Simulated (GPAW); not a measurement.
# GaN (F-43m) in GPAW: a series of runs

One crystal, GaN, is run at these levels: PBE, rSCAN+D4; tasks: equation of state.

Everything below comes from runs of GPAW 26.7.0. Logs are shortened: lines on timing, memory, paths and dates and some standing lists are left out, and cuts for length are marked. The log counts tension as positive stress, the text compression.

**1. The crystal as given**

It takes space group F-43m (No. 216, cubic). Conventional cell: a = 4.507 Å, b = 4.507 Å, c = 4.507 Å, α = 90.00°, β = 90.00°, γ = 90.00°. Ga (site symmetry -43m) has 4 N at 1.95 Å as nearest neighbours. N (site symmetry -43m) is surrounded by 4 Ga at 1.95 Å.

The cell is a database's computed one.

**2. Equation of state, PBE**

The input, run.py:

```python
import spglib
from ase import Atoms
from ase.eos import EquationOfState
from ase.io import Trajectory, read
from ase.units import GPa
from gpaw import GPAW

atoms = read('GaN.cif')
cell, positions, numbers = spglib.find_primitive(
    (atoms.cell[:], atoms.get_scaled_positions(), atoms.numbers), symprec=1e-4)
atoms = Atoms(numbers, cell=cell, scaled_positions=positions, pbc=True)

traj = Trajectory('eos.traj', 'w')
volumes, energies = [], []
for x in [0.94, 0.96, 0.98, 1.0, 1.02, 1.04, 1.06]:
    a = atoms.copy()
    a.set_cell(atoms.cell * x**(1 / 3), scale_atoms=True)
    calc = GPAW(mode='lcao',
                h=0.18,
                basis='szp(dzp)',
                xc='PBE',
                kpts={'size': (10, 10, 10), 'gamma': True},
                occupations={'name': 'fermi-dirac', 'width': 0.05},
                convergence={'density': 1e-05, 'energy': 1e-05},
                maxiter=150,
                txt=f'eos-{x:.2f}.txt')
    a.calc = calc
    energies.append(a.get_potential_energy(force_consistent=True))
    volumes.append(a.get_volume())
    calc.write(f'eos-{x:.2f}.gpw')
    traj.write(a)
    print(f'{x:.2f} {volumes[-1]:10.4f} A^3 {energies[-1]:14.6f} eV', flush=True)

v0, e0, B = EquationOfState(volumes, energies, eos='birchmurnaghan').fit()
print(f'V0 = {v0:.4f} A^3, E0 = {e0:.6f} eV, B0 = {B / GPa:.2f} GPa')
```

The input, GaN.cif:

```cif
data_GaN
_cell_length_a 4.50700122
_cell_length_b 4.50700122
_cell_length_c 4.50700122
_cell_angle_alpha 90.00000000
_cell_angle_beta 90.00000000
_cell_angle_gamma 90.00000000
_space_group_name_H-M_alt 'F-43m'
_space_group_name_Hall 'F -4 2 3'
_space_group_IT_number 216
loop_
_space_group_symop_operation_xyz
'x,y,z'
'y,-x,-z'
'-x,-y,z'
'-y,x,-z'
'x,-y,-z'
'y,x,z'
'-x,y,-z'
'-y,-x,z'
'z,x,y'
'-z,y,-x'
'z,-x,-y'
'-z,-y,x'
'-z,x,-y'
'z,y,x'
'-z,-x,y'
'z,-y,-x'
'y,z,x'
'-x,-z,y'
'-y,z,-x'
'x,-z,-y'
'-y,-z,x'
'x,z,y'
'y,-z,-x'
'-x,z,-y'
'x,y+1/2,z+1/2'
'y,-x+1/2,-z+1/2'
'-x,-y+1/2,z+1/2'
'-y,x+1/2,-z+1/2'
'x,-y+1/2,-z+1/2'
'y,x+1/2,z+1/2'
'-x,y+1/2,-z+1/2'
'-y,-x+1/2,z+1/2'
'z,x+1/2,y+1/2'
'-z,y+1/2,-x+1/2'
'z,-x+1/2,-y+1/2'
'-z,-y+1/2,x+1/2'
'-z,x+1/2,-y+1/2'
'z,y+1/2,x+1/2'
'-z,-x+1/2,y+1/2'
'z,-y+1/2,-x+1/2'
'y,z+1/2,x+1/2'
'-x,-z+1/2,y+1/2'
'-y,z+1/2,-x+1/2'
'x,-z+1/2,-y+1/2'
'-y,-z+1/2,x+1/2'
'x,z+1/2,y+1/2'
'y,-z+1/2,-x+1/2'
'-x,z+1/2,-y+1/2'
'x+1/2,y,z+1/2'
'y+1/2,-x,-z+1/2'
'-x+1/2,-y,z+1/2'
'-y+1/2,x,-z+1/2'
'x+1/2,-y,-z+1/2'
'y+1/2,x,z+1/2'
'-x+1/2,y,-z+1/2'
'-y+1/2,-x,z+1/2'
'z+1/2,x,y+1/2'
'-z+1/2,y,-x+1/2'
'z+1/2,-x,-y+1/2'
'-z+1/2,-y,x+1/2'
'-z+1/2,x,-y+1/2'
'z+1/2,y,x+1/2'
'-z+1/2,-x,y+1/2'
'z+1/2,-y,-x+1/2'
'y+1/2,z,x+1/2'
'-x+1/2,-z,y+1/2'
'-y+1/2,z,-x+1/2'
'x+1/2,-z,-y+1/2'
'-y+1/2,-z,x+1/2'
'x+1/2,z,y+1/2'
'y+1/2,-z,-x+1/2'
'-x+1/2,z,-y+1/2'
'x+1/2,y+1/2,z'
'y+1/2,-x+1/2,-z'
'-x+1/2,-y+1/2,z'
'-y+1/2,x+1/2,-z'
'x+1/2,-y+1/2,-z'
'y+1/2,x+1/2,z'
'-x+1/2,y+1/2,-z'
'-y+1/2,-x+1/2,z'
'z+1/2,x+1/2,y'
'-z+1/2,y+1/2,-x'
'z+1/2,-x+1/2,-y'
'-z+1/2,-y+1/2,x'
'-z+1/2,x+1/2,-y'
'z+1/2,y+1/2,x'
'-z+1/2,-x+1/2,y'
'z+1/2,-y+1/2,-x'
'y+1/2,z+1/2,x'
'-x+1/2,-z+1/2,y'
'-y+1/2,z+1/2,-x'
'x+1/2,-z+1/2,-y'
'-y+1/2,-z+1/2,x'
'x+1/2,z+1/2,y'
'y+1/2,-z+1/2,-x'
'-x+1/2,z+1/2,-y'
loop_
_atom_site_label
_atom_site_type_symbol
_atom_site_symmetry_multiplicity
_atom_site_Wyckoff_symbol
_atom_site_fract_x
_atom_site_fract_y
_atom_site_fract_z
_atom_site_occupancy
Ga1 Ga 4 a 0.0000000000 0.0000000000 0.0000000000 1
N1 N 4 d 0.2500000000 0.2500000000 0.7500000000 1
```

Potentials or basis: GPAW PAW data sets (gpaw-data 1.2.1), lcao:szp(dzp).

Launch:

```bash
$ OMP_NUM_THREADS=1 python run.py
```

Output:

```text
__  _  _
 | _ |_)|_||  |
 |__||  | ||/\| - 26.7.0

Input parameters:
  mode=LCAO(),
  basis={'default': 'szp(dzp)'},
  convergence={'density': 1e-05, 'energy': 1e-05},
  h=0.18,
  kpts=MonkhorstPack(size=(10, 10, 10), gamma=True),
  maxiter=150,
  occupations=Occupations(name='fermi-dirac', width=0.05),
  xc=XC(name='PBE')

                 N

       Ga

Atoms  # Å, Bohr magnetons
|   | symbol |        x |        y |        z |    initial magnetic moments |
|---|--------|----------|----------|----------|-----------------------------|
| 0 |     Ga | 0.000000 | 0.000000 | 0.000000 | ( 0.0000,  0.0000,  0.0000) |
| 1 |      N | 3.311247 | 3.311247 | 3.311247 | ( 0.0000,  0.0000,  0.0000) |

Unit cell  # Å
| periodic |        x |        y |        z |  lengths |    angles |
|----------|----------|----------|----------|----------|-----------|
|      yes | 0.000000 | 2.207498 | 2.207498 | 3.121873 | 60.000000 |
|      yes | 2.207498 | 0.000000 | 2.207498 | 3.121873 | 60.000000 |
|      yes | 2.207498 | 2.207498 | 0.000000 | 3.121873 | 60.000000 |

Number of symmetries: 24
Symmetry operations  # r_c * U_cc + t_c -> r_c
|    | kind |            matrix            |
|----|------|------------------------------|
|  0 |  E   |  1, 0, 0,  0, 1, 0,  0, 0, 1 |
|  1 |  σ   |  1, 0, 0,  0, 0, 1,  0, 1, 0 |
|  2 |  σ   |  1, 0,-1,  0, 1,-1,  0, 0,-1 |
|  3 |  C3  |  1, 0,-1,  0, 0,-1,  0, 1,-1 |
|  4 |  C3  |  1,-1, 0,  0,-1, 1,  0,-1, 0 |
|  5 |  σ   |  1,-1, 0,  0,-1, 0,  0,-1, 1 |
|  6 |  σ   |  0, 1, 0,  1, 0, 0,  0, 0, 1 |
|  7 |  C3  |  0, 1, 0,  0, 0, 1,  1, 0, 0 |
|  8 |  C2  |  0, 1,-1,  1, 0,-1,  0, 0,-1 |
|  9 |  S4  |  0, 1,-1,  0, 0,-1,  1, 0,-1 |
| 10 |  C3  |  0, 0, 1,  1, 0, 0,  0, 1, 0 |
| 11 |  σ   |  0, 0, 1,  0, 1, 0,  1, 0, 0 |
| 12 |  S4  |  0, 0,-1,  1, 0,-1,  0, 1,-1 |
| 13 |  C3  |  0, 0,-1,  0, 1,-1,  1, 0,-1 |
| 14 |  S4  |  0,-1, 1,  1,-1, 0,  0,-1, 0 |
| 15 |  C2  |  0,-1, 1,  0,-1, 0,  1,-1, 0 |
| 16 |  C3  |  0,-1, 0,  1,-1, 0,  0,-1, 1 |
| 17 |  S4  |  0,-1, 0,  0,-1, 1,  1,-1, 0 |
| 18 |  S4  | -1, 1, 0, -1, 0, 1, -1, 0, 0 |
| 19 |  C3  | -1, 1, 0, -1, 0, 0, -1, 0, 1 |
| 20 |  C3  | -1, 0, 1, -1, 1, 0, -1, 0, 0 |
| 21 |  S4  | -1, 0, 1, -1, 0, 0, -1, 1, 0 |
| 22 |  σ   | -1, 0, 0, -1, 1, 0, -1, 0, 1 |
| 23 |  C2  | -1, 0, 0, -1, 0, 1, -1, 1, 0 |

BZ-sampling:
  Number of BZ points: 1000
  Number of IBZ points: 47

  Monkhorst-Pack size: [10, 10, 10]
  Monkhorst-Pack shift: [0.05, 0.05, 0.05]

K-points  # in reciprocal-cell coordinates
|     |                                coordinates |     weight |
|-----|--------------------------------------------|------------|
|   0 | (  0.00000000,   0.00000000,   0.00000000) | 0.00100000 |
|   1 | (  0.10000000,   0.10000000,   0.00000000) | 0.00600000 |
|   2 | (  0.10000000,   0.10000000,   0.10000000) | 0.00800000 |
|   3 | (  0.20000000,   0.10000000,   0.10000000) | 0.01200000 |
|   4 | (  0.20000000,   0.20000000,   0.00000000) | 0.00600000 |
|   5 | (  0.20000000,   0.20000000,   0.10000000) | 0.02400000 |
|   6 | (  0.20000000,   0.20000000,   0.20000000) | 0.00800000 |
|   7 | (  0.30000000,   0.20000000,   0.10000000) | 0.02400000 |
|   8 | (  0.30000000,   0.20000000,   0.20000000) | 0.02400000 |
|   9 | (  0.30000000,   0.30000000,   0.00000000) | 0.00600000 |
| ... |                                            |            |
|  46 | (  0.50000000,   0.50000000,   0.50000000) | 0.00400000 |

basis functions: 18
Spin-components: 1 (collinear spins)
Bands:           8
Projectors:      10
Spin-degeneracy: 2
Datatype:        <class 'complex'>

Parallelization:
  kpt:    1
  domain: 1
  band:   1

Density:
  Valence electrons: 8.0
  Components: 1
  Grid points: [16 16 16]
  Charge: 0.0  # |e|

Potential:
  Grid points: [16 16 16]

species:
  Ga:
    name:    Gallium
    Z:       31.0
    valence: 3
    core:    28
    charge:  0.0  # [|e|]
    compensation charges:
      type: gauss
      rc: 0.37  # [Å]
      lmax: 2
    cutoffs:
      filter: 2.06  # [Å]
      core: 4.17  # [Å]
    projectors
    | kind |    occ | energy [eV] | rcut [Å] |
    |------|--------|-------------|----------|
[... 120 lines left out ...]
| 22 |  σ   | -1, 0, 0, -1, 1, 0, -1, 0, 1 |
| 23 |  C2  | -1, 0, 0, -1, 0, 1, -1, 1, 0 |

BZ-sampling:
  Number of BZ points: 1000
  Number of IBZ points: 47

  Monkhorst-Pack size: [10, 10, 10]
  Monkhorst-Pack shift: [0.05, 0.05, 0.05]

K-points  # in reciprocal-cell coordinates
|     |                                coordinates |     weight |
|-----|--------------------------------------------|------------|
|   0 | (  0.00000000,   0.00000000,   0.00000000) | 0.00100000 |
|   1 | (  0.10000000,   0.10000000,   0.00000000) | 0.00600000 |
|   2 | (  0.10000000,   0.10000000,   0.10000000) | 0.00800000 |
|   3 | (  0.20000000,   0.10000000,   0.10000000) | 0.01200000 |
|   4 | (  0.20000000,   0.20000000,   0.00000000) | 0.00600000 |
|   5 | (  0.20000000,   0.20000000,   0.10000000) | 0.02400000 |
|   6 | (  0.20000000,   0.20000000,   0.20000000) | 0.00800000 |
|   7 | (  0.30000000,   0.20000000,   0.10000000) | 0.02400000 |
|   8 | (  0.30000000,   0.20000000,   0.20000000) | 0.02400000 |
|   9 | (  0.30000000,   0.30000000,   0.00000000) | 0.00600000 |
| ... |                                            |            |
|  46 | (  0.50000000,   0.50000000,   0.50000000) | 0.00400000 |

basis functions: 18
Spin-components: 1 (collinear spins)
Bands:           8
Projectors:      10
Spin-degeneracy: 2
Datatype:        <class 'complex'>

Parallelization:
  kpt:    1
  domain: 1
  band:   1

Density:
  Valence electrons: 8.0
  Components: 1
  Grid points: [16 16 16]
  Charge: 0.0  # |e|

Potential:
  Grid points: [16 16 16]

species:
  Ga:
    name:    Gallium
    Z:       31.0
    valence: 3
    core:    28
    charge:  0.0  # [|e|]
    compensation charges:
      type: gauss
      rc: 0.37  # [Å]
      lmax: 2
    cutoffs:
      filter: 2.06  # [Å]
      core: 4.17  # [Å]
    projectors
    | kind |    occ | energy [eV] | rcut [Å] |
    |------|--------|-------------|----------|
    |   4s |  2.000 |      -8.945 |    1.164 |
    |   4p |  1.000 |      -2.580 |    1.164 |
    |    s |        |      18.266 |    1.164 |
    |    p |        |      24.631 |    1.164 |
    |    d |        |       0.000 |    1.164 |

    LCAO basis set for Ga:
      Name: szp(dzp)
      File: <dir>
      Number of radial functions: 3
      Number of spherical harmonics: 9
        l=0, rc=7.2656 Bohr: 4s-sz confined orbital
        l=1, rc=10.3438 Bohr: 4p-sz confined orbital
        l=2, rc=10.3438 Bohr: d-type Gaussian polarization
      Number of RI-basis functions 0

  N:
    name:    Nitrogen
    Z:       7.0
    valence: 5
    core:    2
    charge:  0.0  # [|e|]
    compensation charges:
      type: gauss
      rc: 0.18  # [Å]
      lmax: 2
    cutoffs:
      filter: 1.11  # [Å]
      core: 0.96  # [Å]
    projectors
    | kind |    occ | energy [eV] | rcut [Å] |
    |------|--------|-------------|----------|
    |   2s |  2.000 |     -18.583 |    0.603 |
    |   2p |  3.000 |      -7.089 |    0.529 |
    |    s |        |       8.629 |    0.603 |
    |    p |        |      20.123 |    0.529 |
    |    d |        |       0.000 |    0.577 |

    LCAO basis set for N:
      Name: szp(dzp)
      File: <dir>
      Number of radial functions: 3
      Number of spherical harmonics: 9
        l=0, rc=4.8594 Bohr: 2s-sz confined orbital
        l=1, rc=6.0625 Bohr: 2p-sz confined orbital
        l=2, rc=6.0625 Bohr: d-type Gaussian polarization
      Number of RI-basis functions 0

Reference energy: -54366.393033  # eV

eigensolver:
  <gpaw.new.lcao.eigensolver.LCAOEigensolver object>
density mixing:
  MSR1-Mixer
  Pratt-step length: 0.05
  Maximum mixing coefficient: 0.75
  Old densities: 10
  SVD Regularization: 0.005
  Good broyden scale: 1.0
  Trust region scale: 1.0
  Backstep threshold: 4.0
  History deletion threshold: 6.0
  Fourier metric: weight=20.0, sigma=0.015

occupation numbers:
  Fermi-Dirac:
    width: 0.0500  # eV

FastPoissonSolver using
    Stencil: 12*3+1=37 point O(h^6) finite-difference Laplacian
    FFT axes: [np.int64(0), np.int64(1), np.int64(2)]
    FST axes: []

xc functional:
  name: PBE with 2 nearest neighbor stencil
interpolation: tri-quintic # 5. degree polynomial

convergence criteria:
- Maximum integral of absolute [dens]ity change: 1e-05 electrons / valence electron
- Maximum [total energy] change in last 3 cyles: 1e-05 eV / valence electron
- Maximum integral of absolute [eigenst]ate change: 4e-08 eV^2 / valence electron
maximum number of iterations: 150

SCF iterations
|iter     | |      energy | eigst |  dens |
|---------|-|-------------|-------|-------|
|iter:   1| |  -12.320347 |      c|       |
|iter:   2| |  -11.949889 |      c| -0.63 |
|iter:   3| |  -10.891433 |      c| -0.68 |
|iter:   4| |  -10.885890 |      c| -1.45 |
|iter:   5| |  -10.884438 |      c| -1.72 |
|iter:   6| |  -10.884445 |      c| -3.58 |
|iter:   7| |  -10.884450c|      c| -3.91 |
|iter:   8| |  -10.884451c|      c| -5.40c|

Converged in 8 steps
Energy contributions relative to reference atoms: (reference = -54366.393033)

Energy contributions:
  Kinetic:          64.979525
  Coulomb:         -57.009375
  Zero:              0.495314
  External:          0.000000
  Xc:              -19.349915
  Entropy:          -0.000000
  Spinorbit:         0.000000
  ----------------------------
  Free energy:     -10.884451
  Extrapolated:    -10.884451

dipole moment: (-9.775247, -9.775247, -9.775247)  # |e|*Ang

Fermi level: 8.747
Eigenvalues  # (at kpt = [0.000, 0.000, 0.000])
| band index |      eig [eV] | occ [0-2] |
|------------|---------------|-----------|
|          0 |        -9.216 |     2.000 |
|          1 |         7.407 |     2.000 |
|          2 |         7.407 |     2.000 |
|          3 |         7.419 |     2.000 |
|          4 |         9.917 |     0.000 |
|          5 |        18.497 |     0.000 |
|          6 |        18.497 |     0.000 |
|          7 |        18.497 |     0.000 |

Gap: 2.498 eV
Transition (v -> c):
  (s=0, k=0, n=3, [0.00, 0.00, 0.00]) -> (s=0, k=0, n=4, [0.00, 0.00, 0.00])
No difference between direct/indirect transitions
# Writing to eos-0.94.gpw (mode='')
```

Wall time 8 min (1 thread of AMD EPYC 9R45 (Zen 5), shared host); peak memory 0.24 GiB.

The run converged, but some of its settings lie outside the range that counts as converged, so its numbers aren't taken as properties of the crystal.

What came out:

- Equilibrium volume: 12.35 Å³/atom (rough: see the caveat)
- Bulk modulus: 206 GPa (rough)

Caveat: the data sets keep Ga 3d, Li 1s and Be 1s frozen, and some such compounds lay over 1.5 % in volume off other programs; the minimum lies near or beyond the end of the volumes run; the basis of atomic orbitals isn't converged, which shifts pressures, moduli and gaps.

**3. Equation of state, rSCAN+D4**

The input, run.py:

```python
from ase import Atoms
from ase.calculators.mixing import SumCalculator
from ase.eos import EquationOfState
from ase.io import Trajectory
from ase.units import GPa
from dftd4.ase import DFTD4
from gpaw import GPAW, PW

atoms = Atoms(['Ga', 'N'],
              cell=[[0.0, 2.2535006075, 2.2535006075],
                    [2.2535006075, 0.0, 2.2535006075],
                    [2.2535006075, 2.2535006075, 0.0]],
              scaled_positions=[[0.0, 0.0, 0.0],
                                [0.25, 0.25, 0.25]],
              pbc=True)

traj = Trajectory('eos.traj', 'w')
volumes, energies = [], []
for x in [0.94, 0.96, 0.98, 1.0, 1.02, 1.04, 1.06]:
    a = atoms.copy()
    a.set_cell(atoms.cell * x**(1 / 3), scale_atoms=True)
    calc = GPAW(mode=PW(800),
                xc='MGGA_X_RSCAN+MGGA_C_RSCAN',
                kpts={'size': (10, 10, 10), 'gamma': True},
                occupations={'name': 'fermi-dirac', 'width': 0.05},
                nbands=11,
                convergence={'density': 1e-05, 'energy': 1e-05},
                maxiter=150,
                txt=f'eos-{x:.2f}.txt')
    a.calc = SumCalculator([calc, DFTD4(method='rscan')])
    energies.append(a.get_potential_energy())
    volumes.append(a.get_volume())
    p = -a.get_stress()[:3].mean() / GPa
    calc.write(f'eos-{x:.2f}.gpw')
    traj.write(a)
    print(f'{x:.2f} {volumes[-1]:10.4f} A^3 {energies[-1]:14.6f} eV {p:9.3f} GPa', flush=True)

v0, e0, B = EquationOfState(volumes, energies, eos='birchmurnaghan').fit()
print(f'V0 = {v0:.4f} A^3, E0 = {e0:.6f} eV, B0 = {B / GPa:.2f} GPa')
```

Potentials or basis: GPAW PAW data sets (gpaw-data 1.2.1), pw.

Launch:

```bash
$ OMP_NUM_THREADS=1 python run.py
```

Wall time 1.9 min (1 thread of AMD EPYC 9R45 (Zen 5), shared host); peak memory 0.52 GiB.

The run converged. Its results:

| Item | Value |
| --- | --- |
| Equilibrium volume | 11.58 Å³/atom (rough: see the caveat) |
| Bulk modulus | 220 GPa (rough) |

Energy against volume, from the lowest point:
```
volume (Å³/atom)  energy (meV/atom)
          10.757              45.41
          10.986              22.44
          11.215               7.85
          11.444               0.64
          11.673               0.00
          11.902               5.44
          12.131              16.10
```

Caveat: the data sets keep Ga 3d, Li 1s and Be 1s frozen, and some such compounds lay over 1.5 % in volume off other programs; the PAW data sets were made with another functional, which shifts forces and pressure a little.
